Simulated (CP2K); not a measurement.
Runs of CP2K 2026.2 on MnS. It takes space group F-43m (No. 216, cubic). The conventional cell has a = 4.947 Å, b = 4.947 Å, c = 4.947 Å, α = 90.00°, β = 90.00°, γ = 90.00°. Mn (site symmetry -43m) has 4 S at 2.14 Å as nearest neighbours. S (site symmetry -43m) is surrounded by 4 Mn at 2.14 Å. The cell is a database's computed one.

```tsv
task	level	potentials or basis	smearing	EPS_DEFAULT	NGRIDS	points a segment of the path (NPOINTS)	bands added on the path	CUTOFF of the grids	pressure (GPa)	moment (μB)
band structure	PBE	GTH_POTENTIALS Mn GTH-PBE-q15; POTENTIAL_UZH S GTH-PBE-q6; TZVP-MOLOPT-SR-GTH, TZVP-MOLOPT-PBE-GTH basis	fermi-dirac 0.05 eV	1.0E-9	4	8	6	500 Ry	3.7	0.26
band structure	LDA	GTH_POTENTIALS Mn GTH-PADE-q15, S GTH-PADE-q6; TZVP-MOLOPT-SR-GTH, TZVP-MOLOPT-PBE-GTH basis	fermi-dirac 0.01 eV	1.0E-9	4	8	2	500 Ry	-6.9	0.29
band structure	r2SCAN	POTENTIAL_UZH Mn GTH-SCAN-q15, S GTH-SCAN-q6; TZVP-MOLOPT-SR-GTH, TZVP-MOLOPT-SCAN-GTH basis	fermi-dirac 0.01 eV	1.0E-9	5	6	4	750 Ry	43.7	4.16
band structure	PBEsol	GTH_POTENTIALS Mn GTH-PBE-q15; POTENTIAL_UZH S GTH-PBE-q6; TZVP-MOLOPT-SR-GTH, TZVP-MOLOPT-PBE-GTH basis	fermi-dirac 0.05 eV	1.0E-10	4	10	4	500 Ry	(a)	0.29
```

Alike in all rows: spin collinear, ferromagnetic start; cell as given; k mesh 9 × 9 × 9.

Q: Fill in the values left out.

A: (a) -1.8.

Caveats: the basis of atomic orbitals isn't converged, which shifts pressures, moduli and gaps; the pressure on the cell as given is tens of GPa (some runs); a cell with one magnetic atom can't hold antiferromagnetic order, which such compounds often take (some runs); the potentials were made for another functional, which shifts forces and pressure (some runs).

Wall times with 2 atoms in the input: LDA band structure, 2.6 min; PBEsol band structure, 4 min; PBE band structure, 5.3 min; r2SCAN band structure, 8.3 min. They ran on one thread of Arm Neoverse V2. Launch command: `OMP_NUM_THREADS=1 cp2k.psmp -i mns_bands.inp -o mns_bands.out`. Each time covers all that its run computed. The hosts were shared with other jobs.
